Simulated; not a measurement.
# A plane-wave run on CsCl

Input file of the program:

```yaml
crystal:
  lattice:
    - [0.0, 3.556824, 3.556824]
    - [3.556824, 0.0, 3.556824]
    - [3.556824, 3.556824, 0.0]
  atoms:
    - { symbol: Cs, position: [0.0, 0.0, 0.0] }
    - { symbol: Cl, position: [0.5, 0.5, 0.5] }
  symmetry: { tolerance: 0.0003 }
kpoints:
  mp_grid: { grid: [6, 6, 6], shift: [0, 0, 0] }
  band_path:
    path:
      - [0.0, 0.0, 0.0]
      - [0.5, 0.0, 0.5]
      - [0.625, 0.25, 0.625]
      - [0.375, 0.375, 0.75]
      - [0.0, 0.0, 0.0]
      - [0.5, 0.5, 0.5]
      - [0.5, 0.25, 0.75]
      - [0.5, 0.0, 0.5]
    npoints: 8
magnetization:
  spin_polarized: false
scf:
  occupations: { method: fermi_dirac }
  lower_state_search: "off"
  max_iter: 200
hamiltonian:
  pseudopotentials: { kind: paw }
  xc: r2scan
basis:
  ecutwfc: 500
  fft_grid_basis: typed
output:
  forces: true
  stress: true
  eigenvalues: true
  bader: true
  populations: true
  elf: true
  write_potential: true
  volumetric_format: npy
  dos:
    e_range: [-12, 8]
    de: 0.05
    projected: { site_lists: { Cl: [Cl], Cs: [Cs] } }
checkpoint:
  read: saved_state
```

The run starts from an earlier solution of this cell. 

Parts of the output:

```
Pseudopotentials: kind: paw
Pseudopotential: Cs, paw, valence charge 9, recommended cutoff 500 eV (meta_gga), Cs.paw
Pseudopotential: Cl, paw, valence charge 7, recommended cutoff 500 eV (meta_gga), Cl.paw
Functional definition: r2SCAN
  exchange = r2scan_x(k0 = k0, k1 = k1, a1 = a1)
  correlation = r2scan_c
Crystal: 2 atoms, lattice volume = 89.995 Å³
Basis set: ecut = 500 eV, 2277 PW (Γ), exchange–correlation on 160×160×160 points (64 copies of the dense FFT grid, shifted against one another)
Bands: 12, of which v1, the nominal top of the filled ones, is band 8 counted from 1 (7 counted from 0)
Symmetry: 48 space group operations
Space group: Fm-3m (ITA 225), of the structure as read, at distance tolerance 1.3e-3 Å
k-points: 16 of 216
Initial density: read from a saved state, or passed on in memory by an earlier SCF of this step, an earlier step, the calling program or the single point that the run made first
Functional: x = r2scan, c = r2scan; τ floored in thin density (d = 2e-4 eV/Å³)
Free energy (F): -6773.9230 eV
Harris-Foulkes:  -6773.9230 eV  (|F-HF|=9.57e-8)
Internal energy: -6773.9230 eV  (E = F + TS)
E sigma→0 (E₀):  -6773.9230 eV
Fermi energy:    3.4023 eV
--- Per-component energies (eV) ---
  E_band       = -93.3291
  E_kinetic    = 303.4785
  E_local      = -551.0691  (includes V_loc(G=0)·N_el)
  E_nonlocal   = 57.4298
  E_hartree    = 185.8149
  E_xc         = -267.4887
  E_vxc        = -273.9031  (∫ρ·V_xc dr)
  E_paw        = -5759.7799  (= ΣΔE_a)
  E_vpaw       = -15.0309  (= ΣTr[D̂ρ^β])
  E_aug_tail   = 0.0000  (compensation charges beyond the density's cutoff)
  E_vtau       = 14.1370  (kinetic-family band-sum trace: ∫τ·v_τ [+ j·A + Jᵃ·Aᵃ] dr)
  E_ewald      = -742.2221
  E_core_change = -0.0865  (= ΣΔE_core)
  E_smearing   =  0.0000  (= −TS)
--- Forces (eV/Å), atoms counted from 1 ---
  atom   1  Cs     0.0000     0.0000     0.0000
  atom   2  Cl     0.0000     0.0000     0.0000
--- Stress (GPa, compression-positive) ---
       -0.5767       0.0000       0.0000
        0.0000      -0.5767       0.0000
        0.0000       0.0000      -0.5767
  P = ⅓ Tr σ = -0.5767 GPa (-5.767 kbar)
```

Origin: a database entry at a rescaled volume.

Cost: the run behind this (2 atoms in its input) needed 12 s of wall time on one thread (processor not recorded). The program was a development build.
